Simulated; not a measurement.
## CdTe: energy above lowest point and pressure against volume scale

All results are calculated. Free energy against uniform scaling of the volume at fixed shape and fractions; periodic cell, basis, potentials, k mesh and filling as listed.

The cell before it is scaled or strained (space group Cmc2_1, No. 36):
```
cell vectors (Å)
   2.3605    -4.0362     0.0000
   2.3605     4.0362     0.0000
   0.0000     0.0000     7.6369
atoms (fractions of the cell vectors)
Cd  0.84847  0.15153  0.99983
Cd  0.15153  0.84847  0.49983
Te  0.18219  0.81781  0.87517
Te  0.81781  0.18219  0.37517
```

Settings of every row: functional PBEsol; dispersion D3(BJ)+ATM; potentials PAW; wave cutoff 489.8 eV; density cutoff 1959.2 eV; k mesh 6x6x4; k shift 0x0x0; occupations fixed; smearing width 0 eV; spin none.

Limits: coarse k mesh, up to 40 meV an atom off; minimum outside the range; no spin-orbit coupling, which can matter with elements this heavy; the cell comes from a prototype or a list of computed structures and needn't be the stable phase.

```csv
row,volume scale,V (Å³/atom),energy above lowest point (meV/atom),pressure (GPa)
1,0.92,33.47,0,-0.64
2,0.9467,34.441,7.4,-1.78
3,0.9733,35.409,21.2,-2.73
4,1,36.38,40.2,-3.54
5,1.0267,37.351,?,?
6,1.0533,38.319,91.1,-4.79
7,1.08,39.29,121.6,-5.26
```

Question: what energy above lowest point and pressure should row 5 give?

Worked fit of energy above lowest point. Take u = (V_r/V)^(2/3) − 1 with V_r = 35.895 Å³ an atom, which is twice the finite (Eulerian) strain; such expansions in the strain, on which the Birch-Murnaghan equation of state is built, carry the rest volume and the bulk modulus. The shown rows have u = 0.04774, 0.02795, 0.00913, -0.00891, -0.04263, -0.05847. Least squares give energy above lowest point = 30.09 − 1060.5 × u + 8839 × u² + 3573 × u³ meV/atom; a parabola predicts inner rows, each left out in turn, worse (root mean square 0.16 against 0.072 meV/atom). The rows lie off it by 0.0, 0.0, 0.1, 0.0, 0.0, 0.0. The withheld row has u = -0.02616, so the fit gives 30.09 − 1060.5 × (-0.02616) + 8839 × (-0.02616)² + 3573 × (-0.02616)³ = 63.8 meV/atom.

The calculation gave 63.8 meV/atom. The fit meets it to the printed digit.

Worked fit of pressure. Take u = (V_r/V)^(2/3) − 1 with V_r = 35.895 Å³ an atom, which is twice the finite (Eulerian) strain; such expansions in the strain, on which the Birch-Murnaghan equation of state is built, carry the rest volume and the bulk modulus. The shown rows have u = 0.04774, 0.02795, 0.00913, -0.00891, -0.04263, -0.05847. Least squares give pressure = −3.154 + 45.1 × u + 156.4 × u² GPa; a straight line predicts inner rows, each left out in turn, worse (root mean square 0.17 against 0.0073 GPa). The rows lie off it by 0.00, -0.01, 0.00, 0.00, 0.00, 0.00. The withheld row has u = -0.02616, so the fit gives −3.154 + 45.1 × (-0.02616) + 156.4 × (-0.02616)² = -4.23 GPa.

The calculation gave -4.22 GPa. The fit lies 0.01 GPa (0.22 % of the column's range) below it, one unit of the last digit.

Timing: 7 timed runs behind this (inputs of 4 atoms) needed 11 to 15 s of wall time each (median 13 s), on one thread of Intel Xeon at 2.3 GHz. The hosts were shared with other jobs. The program was a development build.
